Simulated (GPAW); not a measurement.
# MnI2 (P-3m1) in GPAW: reference runs

Reference runs on MnI2: the cell as given.

Everything below comes from runs of GPAW 26.7.0. Logs are shortened: lines on timing, memory, paths and dates and some standing lists are left out, and cuts for length are marked. The log counts tension as positive stress, the text compression.

## (1) The crystal as given

The structure is trigonal, space group P-3m1 (No. 164). Conventional cell: a = 4.160 Å, b = 4.160 Å, c = 6.820 Å, α = 90.00°, β = 90.00°, γ = 120.00°. I (site symmetry 3m) has 3 Mn at 2.95 Å as nearest neighbours. Mn (site symmetry -3m) is surrounded by 6 I at 2.95 Å.

## (2) Single point, PBEsol, collinear spin, ferromagnetic start

File run.py:

```python
from ase import Atoms
from ase.dft.bandgap import bandgap
from ase.io import write
from ase.units import GPa
from gpaw import GPAW, PW, setup_paths

setup_paths.insert(0, '.')

atoms = Atoms(['I', 'I', 'Mn'],
              cell=[[4.16, 0.0, 0.0],
                    [-2.08, 3.6026656797, 0.0],
                    [0.0, 0.0, 6.82]],
              scaled_positions=[[0.6666666667, 0.3333333333, 0.75],
                                [0.3333333333, 0.6666666667, 0.25],
                                [0.0, 0.0, 0.0]],
              pbc=True)
atoms.set_initial_magnetic_moments([0.0, 0.0, 4.0])

calc = GPAW(mode=PW(600),
            xc='PBEsol',
            kpts={'size': (7, 7, 4), 'gamma': True},
            occupations={'name': 'fermi-dirac', 'width': 0.05},
            nbands=27,
            convergence={'density': 1e-05, 'energy': 1e-05},
            maxiter=150,
            txt='gpaw.txt')
atoms.calc = calc
energy = atoms.get_potential_energy()
forces = atoms.get_forces()
stress = atoms.get_stress()
calc.write('gs.gpw')
write('result.traj', atoms)
print(f'Energy: {energy:.6f} eV')
print('Forces (eV/A):')
print(forces.round(4))
print('Stress (GPa):', (stress / GPa).round(3))
print('Moments:', calc.get_magnetic_moments().round(3))
print('Fermi level:', round(calc.get_fermi_level(), 4), 'eV')
print(f'Gap: {bandgap(calc)[0]:.4f} eV, direct: {bandgap(calc, direct=True)[0]:.4f} eV')
```

Potentials or basis: PAW data sets generated in the run's folder for this functional, pw.

Started as:

```console
$ gpaw-setup -f PBEsol I Mn
$ OMP_NUM_THREADS=1 python run.py
```

gpaw.txt:

```text
__  _  _
 | _ |_)|_||  |
 |__||  | ||/\| - 26.7.0

Input parameters:
  mode=PW(ecut=600.0),
  convergence={'density': 1e-05, 'energy': 1e-05},
  kpts=MonkhorstPack(size=(7, 7, 4), gamma=True),
  maxiter=150,
  nbands=27,
  occupations=Occupations(name='fermi-dirac', width=0.05),
  xc=XC(name='PBEsol')

Diagonalizing LCAO Hamiltonian
Converting LCAO to pw mode

             I

         I

       Mn

Atoms  # Å, Bohr magnetons
|   | symbol |         x |        y |        z |    initial magnetic moments |
|---|--------|-----------|----------|----------|-----------------------------|
| 0 |      I |  2.080000 | 1.200889 | 5.115000 | ( 0.0000,  0.0000,  0.0000) |
| 1 |      I | -0.000000 | 2.401777 | 1.705000 | ( 0.0000,  0.0000,  0.0000) |
| 2 |     Mn |  0.000000 | 0.000000 | 0.000000 | ( 0.0000,  0.0000,  4.0000) |

Unit cell  # Å
| periodic |         x |        y |        z |  lengths |     angles |
|----------|-----------|----------|----------|----------|------------|
|      yes |  4.160000 | 0.000000 | 0.000000 | 4.160000 |  90.000000 |
|      yes | -2.080000 | 3.602666 | 0.000000 | 4.160000 |  90.000000 |
|      yes |  0.000000 | 0.000000 | 6.820000 | 6.820000 | 120.000000 |

Number of symmetries: 12
Symmetry operations  # r_c * U_cc + t_c -> r_c
|    | kind |            matrix            |
|----|------|------------------------------|
|  0 |  σ   |  1, 1, 0,  0,-1, 0,  0, 0, 1 |
|  1 |  S6  |  1, 1, 0, -1, 0, 0,  0, 0,-1 |
|  2 |  E   |  1, 0, 0,  0, 1, 0,  0, 0, 1 |
|  3 |  C2  |  1, 0, 0, -1,-1, 0,  0, 0,-1 |
|  4 |  C2  |  0, 1, 0,  1, 0, 0,  0, 0,-1 |
|  5 |  C3  |  0, 1, 0, -1,-1, 0,  0, 0, 1 |
|  6 |  S6  |  0,-1, 0,  1, 1, 0,  0, 0,-1 |
|  7 |  σ   |  0,-1, 0, -1, 0, 0,  0, 0, 1 |
|  8 |  σ   | -1, 0, 0,  1, 1, 0,  0, 0, 1 |
|  9 |  i   | -1, 0, 0,  0,-1, 0,  0, 0,-1 |
| 10 |  C3  | -1,-1, 0,  1, 0, 0,  0, 0, 1 |
| 11 |  C2  | -1,-1, 0,  0, 1, 0,  0, 0,-1 |

BZ-sampling:
  Number of BZ points: 196
  Number of IBZ points: 28

  Monkhorst-Pack size: [7, 7, 4]
  Monkhorst-Pack shift: [0.0, 0.0, 0.125]

K-points  # in reciprocal-cell coordinates
|     |                                coordinates |     weight |
|-----|--------------------------------------------|------------|
|   0 | (  0.00000000,   0.00000000,   0.00000000) | 0.00510204 |
|   1 | (  0.00000000,   0.00000000,   0.25000000) | 0.01020408 |
|   2 | (  0.00000000,   0.00000000,   0.50000000) | 0.00510204 |
|   3 | (  0.14285714,   0.00000000,  -0.25000000) | 0.03061224 |
|   4 | (  0.14285714,   0.00000000,   0.00000000) | 0.03061224 |
|   5 | (  0.14285714,   0.00000000,   0.25000000) | 0.03061224 |
|   6 | (  0.14285714,   0.00000000,   0.50000000) | 0.03061224 |
|   7 | (  0.28571429,  -0.14285714,   0.00000000) | 0.03061224 |
|   8 | (  0.28571429,  -0.14285714,   0.25000000) | 0.06122449 |
|   9 | (  0.28571429,  -0.14285714,   0.50000000) | 0.03061224 |
| ... |                                            |            |
|  27 | (  0.42857143,   0.42857143,   0.50000000) | 0.03061224 |

Plane wave coefficients: 3436
Cutoff: 600.0 eV

Spin-components: 2 (collinear spins)
Bands:           27
Projectors:      16
Spin-degeneracy: 1
Datatype:        complex128

Parallelization:
  kpt:    1
  domain: 1
  band:   1

Density:
  Valence electrons: 29.0
  Components: 2
  Grid points: [24 24 40]
  Charge: 0.0  # |e|

Potential:
  Grid points: [24 24 40]

species:
  I:
    name:    Iodine
    Z:       53.0
    valence: 7
    core:    46
    charge:  0.0  # [|e|]
    compensation charges:
      type: gauss
      rc: 0.37  # [Å]
      lmax: 2
    cutoffs:
      filter: 2.06  # [Å]
      core: 2.90  # [Å]
    projectors
    | kind |    occ | energy [eV] | rcut [Å] |
    |------|--------|-------------|----------|
    |   5s |  2.000 |     -17.423 |    1.164 |
    |   5p |  5.000 |      -7.100 |    1.164 |
    |    s |        |       9.788 |    1.164 |
    |    p |        |      20.112 |    1.164 |
    |    d |        |       0.000 |    1.164 |

    Using partial waves for I as LCAO basis

  Mn:
    name:    Manganese
    Z:       25.0
    valence: 15
    core:    10
    charge:  0.0  # [|e|]
    compensation charges:
      type: gauss
      rc: 0.38  # [Å]
      lmax: 2
    cutoffs:
      filter: 2.14  # [Å]
      core: 0.86  # [Å]
    projectors
    | kind |    occ | energy [eV] | rcut [Å] |
    |------|--------|-------------|----------|
    |   3s |  2.000 |     -85.624 |    1.275 |
    |   4s |  2.000 |      -5.124 |    1.275 |
    |   3p |  6.000 |     -54.486 |    1.281 |
    |   4p |  0.000 |      -1.348 |    1.281 |
    |   3d |  5.000 |      -6.794 |    1.138 |
    |    d |        |      20.417 |    1.138 |

    Using partial waves for Mn as LCAO basis

Reference energy: -418403.313245  # eV

eigensolver:
  PPCG
  Converge bands: occupied
  niter=2

density mixing:
  MSR1-Mixer
  Pratt-step length: 0.05
  Maximum mixing coefficient: 0.75
  Old densities: 10
  SVD Regularization: 0.005
  Good broyden scale: 1.0
  Trust region scale: 1.0
  Backstep threshold: 4.0
  History deletion threshold: 6.0
  Fourier metric: weight=20.0, sigma=0.015

occupation numbers:
  Fermi-Dirac:
    width: 0.0500  # eV

poisson solver:
  ecut: 4800.0  # eV

xc functional:
  name: PBEsol with 2 nearest neighbor stencil

convergence criteria:
- Maximum integral of absolute [dens]ity change: 1e-05 electrons / valence electron
- Maximum [total energy] change in last 3 cyles: 1e-05 eV / valence electron
- Maximum integral of absolute [eigenst]ate change: 4e-08 eV^2 / valence electron
maximum number of iterations: 150

SCF iterations
|iter     | |      energy | eigst |  dens |  magmom |
|---------|-|-------------|-------|-------|---------|
|iter:   1| |  -14.707319 | -0.15 |       |  +4.0023|
|iter:   2| |  -14.660784 | -2.18 | -1.12 |  +4.0517|
|iter:   3| |  -14.756649 | -2.78 | -1.16 |  +4.5777|
|iter:   4| |  -14.744362 | -3.03 | -1.43 |  +4.9211|
|iter:   5| |  -14.744050 | -3.78 | -2.11 |  +5.0048|
|iter:   6| |  -14.744093 | -5.17 | -2.90 |  +5.0014|
|iter:   7| |  -14.744126c| -5.33 | -3.23 |  +5.0004|
|iter:   8| |  -14.744126c| -7.54c| -4.00 |  +4.9999|
|iter:   9| |  -14.744126c| -7.47c| -4.39 |  +5.0000|
|iter:  10| |  -14.744126c| -8.24c| -5.00 |  +5.0000|
|iter:  11| |  -14.744126c| -9.18c| -5.54c|  +5.0000|

Converged in 11 steps
Energy contributions relative to reference atoms: (reference = -418403.313245)

Energy contributions:
  Kinetic:          15.370488
  Coulomb:         -13.339143
  Zero:              0.087949
  External:          0.000000
  Xc:              -16.863418
  Entropy:          -0.000001
  Spinorbit:         0.000000
  ----------------------------
  Free energy:     -14.744127
  Extrapolated:    -14.744126

dipole moment: (-4.574127, -7.922621, -14.997860)  # |e|*Ang

Total magnetic moment: (0.000000, 0.000000, 4.999999)

Local magnetic moments
|        x |        y |        z |
|----------|----------|----------|
| 0.000000 | 0.000000 | 0.076061 |  # I    0
| 0.000000 | 0.000000 | 0.076061 |  # I    1
| 0.000000 | 0.000000 | 4.283480 |  # Mn   2

Fermi level: 3.949
Eigenvalues  # (at kpt = [0.000, 0.000, 0.000])
| band index |      eig [eV] | occ [0-1] |      eig [eV] | occ [0-1] |
|------------|---------------|-----------|---------------|-----------|
|          0 |       -77.678 |     1.000 |       -72.938 |     1.000 |
|        ... |               |           |               |           |
|          7 |         0.075 |     1.000 |         1.677 |     1.000 |
|          8 |         0.075 |     1.000 |         1.677 |     1.000 |
|          9 |         0.838 |     1.000 |         2.642 |     1.000 |
|         10 |         0.838 |     1.000 |         2.642 |     1.000 |
|         11 |         1.041 |     1.000 |         2.696 |     1.000 |
|         12 |         2.504 |     1.000 |         4.837 |     0.000 |
|         13 |         2.504 |     1.000 |         4.839 |     0.000 |
|         14 |         2.570 |     1.000 |         4.901 |     0.000 |
|         15 |         3.274 |     1.000 |         5.706 |     0.000 |
|         16 |         3.274 |     1.000 |         5.706 |     0.000 |
|         17 |         5.943 |     0.000 |         6.694 |     0.000 |
|         18 |         7.281 |     0.000 |         7.685 |     0.000 |
|         19 |         9.428 |     0.000 |        10.168 |     0.000 |
|         20 |         9.428 |     0.000 |        10.168 |     0.000 |
|         21 |        11.268 |     0.000 |        11.974 |     0.000 |
|        ... |               |           |               |           |
|         26 |        13.182 |     0.000 |        13.628 |     0.000 |

Gap: 1.106 eV
Transition (v -> c):
  (s=0, k=2, n=16, [0.00, 0.00, 0.50]) -> (s=1, k=19, n=12, [0.43, 0.00, 0.00])
Direct/indirect transitions are different
Direct gap: 1.247 eV
Transition at: (s=0->1, k=19, n=16, [0.43, 0.00, 0.00])

Forces  # eV/Ang
|        x |        y |        z |
|----------|----------|----------|
|  0.00000 | -0.00000 |  0.51375 |  # I    0
| -0.00000 |  0.00000 | -0.51375 |  # I    1
|  0.00000 |  0.00000 |  0.00000 |  # Mn   2

Stress tensor  # eV/Ang^3
|        x |         y |         z |
|----------|-----------|-----------|
| 0.014814 |  0.000000 |  0.000000 |
| 0.000000 |  0.014814 | -0.000000 |
| 0.000000 | -0.000000 |  0.014730 |

# Writing to gs.gpw (mode='')
```

Run time: 81 s. Hardware: 1 thread of Arm Neoverse V2, shared host; peak memory 0.28 GiB.

What came out:

* Free energy: -14.7441 eV
* Pressure: -2.4 GPa
* Largest force: 0.514 eV/Å
* Band gap on the k mesh: 1.11 eV, indirect (least direct gap 1.25 eV)
* Net moment: 5.00 μB per cell
* Site moments: I +0.08; Mn +4.28 μB

Forces on the atoms (eV/Å):
```
I    0.000  0.000  0.514
I    0.000  0.000 -0.514
Mn   0.000  0.000  0.000
```

Caveat: spin-orbit coupling is left out, which moves the levels of the heavy elements; an odd mesh through Γ misses points on the zone boundary, where band edges often lie; the cell's inner coordinates are idealised or old, which leaves forces on the atoms; this functional lacks dispersion, which binds the layers, so the pressure and a relaxed spacing across them are unreliable.
